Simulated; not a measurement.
**A family in space group Fm-3m**

Method: DFT, PBEsol, all-electron LAPW, scalar-relativistic.

All cells have space group Fm-3m and are held fixed (conventional cell and sites). Prototypes and MP cells are computed structures that needn't be known or stable phases of these compounds. Gaps are the smallest over the k mesh and a high-symmetry path; Bader charges come from PAW runs of the same cells. Open d or f shells run without spin or U come out metallic where the real compound may not be. Semilocal functionals give too small gaps and can close them; gaps under 0.4 eV may also close off the mesh.

No spin–orbit coupling, which matters for the heavy atoms here.

LaAs: a = 6.20 Å, b = 6.20 Å, c = 6.20 Å; La 4a (0.000 0.000 0.000), As 4b (0.500 0.000 0.000); 10×10×10 mesh, smearing 0.05 eV, MP-relaxed cell mp-708
ScAs: a = 5.48 Å, b = 5.48 Å, c = 5.48 Å; Sc 4a (0.000 0.000 0.000), As 4b (0.500 0.000 0.000); 10×10×10 mesh, smearing 0.05 eV, MP-relaxed cell mp-2052
YAs: a = 5.79 Å, b = 5.79 Å, c = 5.79 Å; Y 4a (0.000 0.000 0.000), As 4b (0.500 0.000 0.000); 12×12×12 mesh, smearing 0.05 eV, COD 9008767, reported

```tsv
compound	P (GPa)	gap (eV)	Bader charges (e)
LaAs	-2.8	none	La +1.55, As -1.55
ScAs	-3.4	none	Sc +1.56, As -1.56
```

Q: Predict the row of YAs (no spin polarisation).

A: P (GPa): -1.6, gap (eV): none, Bader charges (e): Y +1.68, As -1.68.

Cost: 6 timed runs behind this (inputs of 2 atoms) took 10 to 41 s of wall time each (median 12 s), on one thread of Arm Neoverse V1 (where recorded). Launch command of the longest: `dft run input.yaml --threads 1 --pin off --max-ram 3072MiB --backend cpu --events-out ev --progress --plain --runs-dir out`. Some hosts were shared with other jobs. The program was a development build.
